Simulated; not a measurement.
## OsSi: enthalpy against pressure

OsSi, Pm-3m, a = 2.959 Å. The structure is a Materials Project entry; whether it is the stable form wasn't checked. The program: PBE, PAW, 420 eV, Γ-centred 14×14×14 mesh on 2 atoms, Gaussian smearing 0.10 eV; no spin polarisation. Cell and atoms are relaxed at each pressure, and no other structure is tried, so the rows at high pressure may lie past a change of phase. y is the enthalpy over the state at zero pressure; there V0 = 12.948 Å³/atom. The pressures are the targets, met within 0.07 GPa.

```tsv
P (GPa)	y (eV/atom)
-2.0	-0.1622
0.0	0.0000
2.0	0.1611
5.0	0.4007
10.0	0.7948
20.0	?
40.0	3.0499
```

Question: Fit y = c1 P + c2 P² + c3 P³ to the other rows, say what c1 and c2 mean, and predict the missing value.

Answer: Least squares on the rows shown. y = 0.080825 P − 0.00014115 P² + 6.6754×10⁻⁷ P³. Since dH/dP = V, c1 is V0: 0.080825 eV/GPa × 160.2 = 12.948 Å³ against 12.948; c2 = −V0/(2B0) gives B0 = 286 GPa, where a Birch–Murnaghan fit to the volumes of the same runs (not shown) gives 285 GPa. At P = 20.0 the fit asked for gives 1.5654 eV/atom. The run gave 1.5658 eV/atom, so the fit is 0.0004 eV/atom too low, a small miss on the scale of the series.

Spin–orbit coupling is left out, which can shift energies with elements as heavy as these.

Cost: 7 of the runs behind this (inputs of 2 atoms) took 3 to 7.1 s of wall time each (median 5.5 s), on one thread (processor not recorded). Among them: PBE cell relaxation, 7.1 s. Launch command: `dft run input.yaml --threads 1 --pin off --max-ram 1331MiB --backend cpu --events-out ev --progress --plain --runs-dir out`. The program was a development build.
